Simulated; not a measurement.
# AgB2: straining the crystal, biaxial strain in the a-b plane

The task here is to estimate one member of a computed series from the others.

Program: an electronic-structure code. Level of theory: DFT PBEsol, scalar-relativistic, plane waves, PAW. These are calculated values, not measurements.

3 further runs of the same task are left out: 3 set aside as unsound or not needed.

**Starting point**

It takes space group P6/mmm (No. 191, hexagonal). Conventional cell: a = 3.006 Å, b = 3.006 Å, c = 3.948 Å, α = 90.00°, β = 90.00°, γ = 120.00°. Ag (site symmetry 6/mmm) has 12 B at 2.63 Å and 6 Ag at 3.01 Å in its first shell of neighbours. B (site symmetry -6m2) is surrounded by 3 B at 1.74 Å.

Structure file:

```cif
data_structure
_symmetry_space_group_name_H-M 'P 1'
_symmetry_Int_Tables_number 1
_cell_length_a 3.0060
_cell_length_b 3.0060
_cell_length_c 3.9485
_cell_angle_alpha 90.000
_cell_angle_beta 90.000
_cell_angle_gamma 120.000
_cell_volume 30.90
loop_
_atom_site_label
_atom_site_type_symbol
_atom_site_fract_x
_atom_site_fract_y
_atom_site_fract_z
_atom_site_occupancy
Ag1 Ag 0.00000 0.00000 0.00000 1
B1 B 0.33333 0.66667 0.50000 1
B2 B 0.66667 0.33333 0.50000 1
```

This cell was relaxed beforehand with the same method: volume 10.30 Å³/atom, gap on the mesh none (metal).

The unstrained cell comes from an earlier run at this level (3 atoms, E(σ→0) -7826.0169 eV, gap none (metal)).

The first run:

input.yaml

```yaml
crystal:
  lattice:
    - [2.9759173104, 0.0, 0.0]
    - [-1.4879586552, 2.5772199904, 0.0]
    - [0.0, 0.0, 3.9721700201]
  atoms:
    - { symbol: Ag, position: [0.0, 0.0, 0.0] }
    - { symbol: B, position: [0.3333333333, 0.6666666667, 0.5] }
    - { symbol: B, position: [0.6666666667, 0.3333333333, 0.5] }
basis:
  ecutwfc: 420
kpoints:
  mp_grid: { grid: [18, 18, 14] }
hamiltonian:
  xc: pbesol
scf:
  occupations: { method: gaussian, width: 0.1 }
output:
  forces: true
  stress: true
  eigenvalues: true
relax:
  adjacent_minimum: "off"
  f_tol: 0.008
  max_steps: 40
  cell: { stress_tol: 0.015, fix: [a, b, gamma] }
```

On the command line:

```console
$ dft run input.yaml --threads 1 --pin off --max-ram 2560MiB --backend cpu --events-out ev --progress --plain --runs-dir out
```

Steps of the session up to this table: Strain -1.0 %; The cell strained by +1.0 %; Strain -2.0 %; Strain +2.0 %; At -3.0 %; Strain +3.0 %.

One of the session's tables, all rows but one given; the rest of the session is left out.

Lengths are those of the vectors of the cell that was run; stresses in GPa:

| strain (%) | ΔE (meV/atom) | a (Å) | b (Å) | c (Å) |
| --- | --- | --- | --- | --- |
| -3.0 | 27.5 | 2.916 | 2.916 | 4.039 |
| -2.0 | 12.2 | 2.946 | 2.946 | 4.008 |
| -1.0 | ? | ? | ? | ? |
| +0.0 | 0.0 | 3.006 | 3.006 | 3.948 |
| +1.0 | 2.2 | 3.036 | 3.036 | 3.914 |
| +2.0 | 9.5 | 3.066 | 3.066 | 3.886 |
| +3.0 | 21.7 | 3.096 | 3.096 | 3.858 |

Q: Estimate the row for strain (%) = -1.0 from the others.

Worked estimate for «ΔE (meV/atom)». A straight line through the neighbours (-2.0, 12.2) and (0.0, 0.0) gives 12.2 + (0.0 − 12.2) × (-1.0 + 2.0) / (0.0 + 2.0) = 6.1; a parabola fitted to 4 rows on both sides gives 3.2.

**Answer.** ΔE (meV/atom): 3.2; a (Å): 2.976; b (Å): 2.976; c (Å): 3.976. In «ΔE (meV/atom)» the line misses by +2.9 and the parabola by 0.0.

ΔE is over the unstrained cell. Stress in GPa, positive in compression, on the Cartesian axes of the input. 

Wall time of the runs with 3 atoms in the input: PBEsol single point, 7.9 s; PBEsol cell relaxation (7 runs), 21 to 42 s each. They ran on one thread of Arm Neoverse V1 or Arm Neoverse V2. The times give a sense of scale, and aren't a controlled comparison. The hosts were shared with other jobs. The program was a development build.
